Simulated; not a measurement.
**How much do the gradients of GaN with Mg replacing Ga depend on the method?**

Cell: a supercell of GaN (wurtzite type, P6_3mc) built from an entry of the Crystallography Open Database (COD), with the ions relaxed around the defect (PBE).

Space group P3m1 (No. 156); a = 6.3600, c = 10.3320 Å, γ = 120.00°.

```
site  Wyckoff  site symmetry       x       y       z
  Mg       1a            3m.  0.0000  0.0000  0.0003
 Ga2       1a            3m.  0.0000  0.0000  0.4993
 Ga3       3d            .m.  0.0046  0.5023  0.9972
 Ga4       3d            .m.  0.9997  0.4999  0.4998
 Ga9       3d            .m.  0.1657  0.8343  0.2492
Ga10       3d            .m.  0.1671  0.8329  0.7519
Ga15       1c            3m.  0.6667  0.3333  0.2471
Ga16       1c            3m.  0.6667  0.3333  0.7510
 N17       1a            3m.  0.0000  0.0000  0.1962
 N18       1a            3m.  0.0000  0.0000  0.6874
 N19       3d            .m.  0.0006  0.5003  0.1879
 N20       3d            .m.  0.9988  0.4994  0.6869
 N25       3d            .m.  0.1673  0.8327  0.4388
 N26       3d            .m.  0.1706  0.8294  0.9360
 N31       1c            3m.  0.6667  0.3333  0.4365
 N32       1c            3m.  0.6667  0.3333  0.9388
```

One atom of each set is listed.

First run. Computed with an electronic-structure code: DFT, PBE, plane waves and PAW, scalar-relativistic, 420 eV cutoff, Γ-centred 4×4×2 k-points, Fermi–Dirac smearing 0.01 eV, cell charge -1.

| site | V_zz (10²¹ V/m²) | η |
| --- | --- | --- |
| Mg | 0.37 | 0.00 |
| Ga2 | -0.031 | 0.00 |
| Ga3 | 4.05 | 0.41 |
| Ga4 | 0.42 | 0.90 |
| Ga9 | -2.85 | 0.37 |
| Ga10 | -3.33 | 0.05 |
| Ga15 | 1.58 | 0.00 |
| Ga16 | -0.74 | 0.00 |
| N17 | -4.00 | 0.00 |
| N18 | 0.11 | 0.00 |
| N19 | -0.18 | 0.82 |
| N25 | -0.45 | 0.22 |
| N26 | -4.36 | 0.12 |
| N32 | 0.40 | 0.00 |

Second run. The same atoms and settings, except that the functional is r2SCAN and the cutoff is 500 eV.

(1) What does the second run give?

Results:

(1) 

```json
{"site": "Mg", "V_zz": "0.39", "η": "0.00", "change of V_zz": "+0.02"}
{"site": "Ga2", "V_zz": "0.010", "η": "0.00", "change of V_zz": "+0.04"}
{"site": "Ga3", "V_zz": "4.11", "η": "0.42", "change of V_zz": "+0.06"}
{"site": "Ga4", "V_zz": "0.42", "η": "0.82", "change of V_zz": "0.00"}
{"site": "Ga9", "V_zz": "-2.93", "η": "0.40", "change of V_zz": "-0.08"}
{"site": "Ga10", "V_zz": "-3.39", "η": "0.05", "change of V_zz": "-0.06"}
{"site": "Ga15", "V_zz": "1.66", "η": "0.00", "change of V_zz": "+0.08"}
{"site": "Ga16", "V_zz": "-0.75", "η": "0.00", "change of V_zz": "-0.01"}
{"site": "N17", "V_zz": "-4.03", "η": "0.00", "change of V_zz": "-0.03"}
{"site": "N18", "V_zz": "0.12", "η": "0.00", "change of V_zz": "+0.01"}
{"site": "N19", "V_zz": "-0.17", "η": "0.96", "change of V_zz": "+0.01"}
{"site": "N25", "V_zz": "-0.46", "η": "0.22", "change of V_zz": "-0.01"}
{"site": "N26", "V_zz": "-4.42", "η": "0.13", "change of V_zz": "-0.06"}
{"site": "N32", "V_zz": "0.43", "η": "0.00", "change of V_zz": "+0.03"}
```

The largest change of V_zz is on Ga9, from -2.85 to -2.93. In per cent, |V_zz| changes by +1 to +5 on Ga, +1 on N (all sites that start above 0.5). The table leaves out 2 of the 16 sites, with |V_zz| up to 0.21; their tensors move by 0.01 at most along any direction. The statements above cover all sites.

The defect repeats with the cell of 32 atoms, so it feels its images: sites between two images don't show the values beside a lone defect, and zeros or small values of η there can come from the images' arrangement. Ga and N carry a gradient in the pure host already, so the values there aren't the defect's effect alone. The relaxation keeps the site symmetry 3m of the start, so the impurity can move only along its axis; a start off the site could end lower. A uniform background compensates the cell's charge.
For the first run: The cell keeps the host's lattice, where the PBE pressure is 7 GPa (in a charged cell this depends on the convention for the mean potential).

Of two timed runs behind this (inputs of 32 atoms), the shorter needed 2.6 min of wall time and the longer 3 min, on one thread of Arm Neoverse V2. Launch command: `dft run input.yaml --threads 1 --pin off --max-ram 3072MiB --backend cpu --events-out ev --progress --plain --runs-dir out`. The machines were shared with other jobs. The program was a development build.
